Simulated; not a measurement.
LuTe: convergence with k mesh

The system is LuTe.

```xyz
2
Lattice="0.0000 2.9805 2.9805 2.9805 0.0000 2.9805 2.9805 2.9805 0.0000" Properties=species:S:1:pos:R:3 pbc="T T T"
Lu    0.0281    0.0116   -0.0257
Te    3.0300    2.9860    2.9860
```

The cell isn't the ideal one: atoms moved at random, drawn with an rms of 0.05 Å.

```yaml
Program: an electronic-structure code
Task: convergence study
Functional: PBEsol
Potentials_or_basis: built-in PAW earlier set
Cutoff: 760 eV
Density_cutoff: 3040 eV
k_mesh: 3 × 3 × 3
Occupations: gaussian, width 0.05 eV
Spin: no spin polarisation
```

These are the settings of the first run; the series varies k mesh, with any setting tied to it.

Hardware: 2 threads of Intel(R) Xeon(R) Platinum 8488C (Sapphire Rapids), with other jobs on the host.

| k mesh | energy less the tightest run, at zero smearing (meV/atom) | pressure (GPa) | largest force (eV/Å) | SCF cycles | CPU time (s) | peak memory (GiB) |
| --- | --- | --- | --- | --- | --- | --- |
| 3 × 3 × 3 | 38.40 | 0.30 | 0.287 | 8 | 4.6 | 0.42 |
| 4 × 4 × 4 | -21.62 | -0.10 | 0.230 | 9 | 9.2 | 0.47 |
| 5 × 5 × 5 | -12.20 | -0.08 | 0.239 | 8 | 15 | 0.54 |
| 6 × 6 × 6 | 3.78 | -0.25 | 0.242 | 8 | 26 | 0.62 |
| 7 × 7 × 7 | -0.09 | -0.27 | 0.239 | 8 | 42 | 0.75 |
| 9 × 9 × 9 | -2.46 | -0.31 | 0.240 | 9 | 92 | 1.1 |
| 11 × 11 × 11 | -1.35 | -0.31 | 0.238 | 8 | 170 | 1.7 |
| 13 × 13 × 13 | 0.00 | -0.26 | 0.237 | 9 | 250 | 2.6 |

Against the tightest run, the pressure stays within 0.1 GPa from 6 × 6 × 6 on; the largest force stays within 0.005 eV/Å from 5 × 5 × 5 on. Not settled before the last step: the energy (to 1 meV/atom). Meshes of other sizes hit other points, so gaps and Fermi surfaces needn't settle smoothly. The tightest run that finished is the yardstick and may itself not be fully converged.

Caveat, for the tightest run too: the PAW data sets come from PBE, with cores solved anew for the run's functional, which leaves a small shift of forces and pressure. Spin-orbit coupling is left out, which matters for the levels of Lu, Te.
